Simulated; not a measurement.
ScB2 under strain

Computed with DFT r2SCAN, scalar-relativistic, plane waves, PAW. Settings: 500 eV cutoff, 18×18×14 k-mesh, Gaussian smearing of 0.10 eV, no spin polarisation.

Starting point, cell and atoms relaxed:

```
CELL_PARAMETERS angstrom
3.14278 0.00000 0.00000
-1.57139 2.72173 0.00000
0.00000 0.00000 3.52455
ATOMIC_POSITIONS crystal
Sc 0.00000 0.00000 0.00000
B 0.33333 0.66667 0.50000
B 0.66667 0.33333 0.50000
```

Deformation: shear that moves c along a by the strain times its height over the a-b plane, the cell held and the atoms relaxed, all within the symmetry that the strain leaves. Energies are extrapolated to zero smearing.

```csv
strain (%),ΔE (meV/atom),a (Å),b (Å),c (Å)
+0.0,0.0,3.143,3.143,3.525
+1.5,1.3,3.143,3.143,3.525
+3.0,5.4,3.143,3.143,3.526
+4.5,12.1,3.143,3.143,3.528
+6.0,21.4,3.143,3.143,3.531
+9.0,47.9,3.143,3.143,3.539
```

(1) What stiffness (1/V) d²E/dε² at zero strain does a cubic fit over all points give?

Results:

(1) A cubic fit gives (1/V) d²E/dε² = 192 GPa at zero strain (the shear constant for this plane and direction).

Cost: 6 runs of about 12 core-minutes in all, on Arm Neoverse V2 (shared hosts).